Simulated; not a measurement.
## Zone-centre phonons of ZnNi at 25 GPa: input and output

Computed with an electronic-structure code, DFT PBEsol, scalar-relativistic, plane waves, PAW.

Launched with:
```bash
dft run input.yaml --threads 1 --pin off --max-ram 3072MiB --backend cpu --events-out ev --progress --plain --runs-dir out
```

Input (bare energies are in eV):
```yaml
crystal:
  lattice:
    - [2.5704351977, 0.0, 0.0]
    - [0.0, 2.5704351977, 0.0]
    - [0.0, 0.0, 3.1092373106]
  atoms:
    - { symbol: Zn, position: [0.5, 0.5, 0.5] }
    - { symbol: Ni, position: [0.0, 0.0, 0.0] }
basis:
  ecutwfc: 420
kpoints:
  mp_grid: { grid: [16, 16, 14] }
hamiltonian:
  xc: pbesol
scf:
  occupations: { method: fermi_dirac, width: 0.15 }
output:
  eigenvalues: true
phonons:
  method: dfpt
  eigenvectors: true
```

The end of the output:
```
--- Phonons (Γ-DFPT): 4 representative perturbations + reference, on 648 of 3584 k-points (Σ response iterations 16) ---
  k mesh reduced under 8 symmetry operations, with k and −k counted as one. Each operation leaves every solved displacement unchanged or reverses it
  ASR residual: 7.452e-4 → 0.000e0 eV/Å²; symmetrization residual: 7.110e-6 eV/Å²
  ASR residual per site (eV/Å²): 5.43e-6 7.45e-4
  Γ frequencies (cm⁻¹): 0.00 0.00 0.00 275.45 275.45 334.35
  non-analytic LO–TO correction: not included (Born effective charges unavailable; polar crystals: no LO–TO splitting at Γ)
```

The run took 110 s on 1 thread of Arm Neoverse V2, on a shared host, peak memory 1.1 GiB.

In a metal, frequencies and elastic constants depend on the k mesh and the smearing, soft modes and shear constants most. Spin polarisation was left out, and a magnetic state may lie lower. Other phases may be more stable at this pressure.